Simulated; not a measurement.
Ti2Te2P:

```
Te Ti P
1.0
     1.82518    1.05377    9.94446
    -1.82518    1.05377    9.94446
     0.00000   -2.10754    9.94446
Te Ti P
2 2 1
Direct
  0.77175 0.77175 0.77175
  0.22825 0.22825 0.22825
  0.37784 0.37784 0.37784
  0.62216 0.62216 0.62216
  0.00000 0.00000 0.00000
```

The cell is a database's computed one.

Program: an electronic-structure code. Alike in all runs: potentials or basis built-in PAW; no spin polarisation; cell as given; k mesh 6 × 6 × 6; cutoff (eV) 420; smearing fermi-dirac 0.05 eV.

Order these runs on this cell by their pressure, lowest first.
A. level PBEsol+U; U Ti d U = 4 eV; hubbard projectors ortho-atomic (the default); double counting fll (the default)
B. level PBEsol+U; U Ti d U = 8 eV; hubbard projectors ortho-atomic (the default); double counting fll (the default)
C. level PBEsol; points for each segment of the path 14
D. level PBEsol+U; U Ti d U = 6 eV; hubbard projectors ortho-atomic (the default); double counting fll (the default)

C (-3.1 GPa), A (-0.1 GPa), D (1.9 GPa), B (10.6 GPa).

Caveats: the PAW data sets come from PBE, with cores solved anew for the run's functional, which leaves a small shift of forces and pressure; U without spin polarisation on a metal has little footing (some runs); the U is typed as a test and isn't derived for this compound (some runs).

Runs at the PBE level aren't shown here.

Wall time of the runs with 5 atoms in the input: PBEsol+U single point (3 runs), 8.9 to 14 s each; PBEsol band structure, 16 s. They ran on 2 threads of Arm Neoverse V1. Launch command: `dft run input.yaml --threads 2 --pin off --max-ram 5632MiB --backend cpu --events-out ev --progress --plain --runs-dir out`. This isn't a like-for-like benchmark. The hosts were shared, so the times are rough. The program was a development build.
